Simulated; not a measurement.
ZrPbO$_{3}$: energy along a strain

ZrPbO$_{3}$, Amm2, a = 4.116 Å, b = 5.861 Å, c = 5.995 Å. The structure is a COD entry; whether it is the stable form wasn't checked. The program: PBEsol, PAW, 420 eV, Γ-centred 6×6×6 mesh on 5 atoms, Gaussian smearing 0.05 eV; no spin polarisation. Cell vectors (Å): 4.116 0.000 0.000; 0.000 2.930 2.997; 0.000 -2.930 2.997. The cell is strained by x per cent times the pattern (0 0 0 1 0 0) in the order xx yy zz yz xz xy (engineering shears), with fractional coordinates held. y is the free energy over the start, V0 = 14.462 Å³/atom. Symmetry makes y even in x. Points with a strain past 8.5 % were computed too (4) and aren't used here.

```
x (%) y (meV/atom)
-7.50         23.73
 0.00          0.00
 1.87             ?
 3.75          5.84
 5.62         13.22
```

Fit y = c2 x² + c4 x⁴ to the other rows, get the stiffness along the pattern, and predict the missing energy.

Least squares on the rows shown. y = 0.41385 x² + 0.00014293 x⁴. The clamped-ion stiffness p·C·p = 2 × 4.138 eV × 160.2 / 14.462 Å³ = 92 GPa, which is C44 in these axes. At x = 1.87 the fit asked for gives 1.45 meV/atom. The run gave 1.42 meV/atom, so the fit is 0.03 meV/atom too high, a small miss on the scale of the series.

Spin–orbit coupling is left out, which can shift energies with elements as heavy as these.

Cost: 9 runs of about 1.9 core-minutes in all, on Arm Neoverse V2 (shared hosts).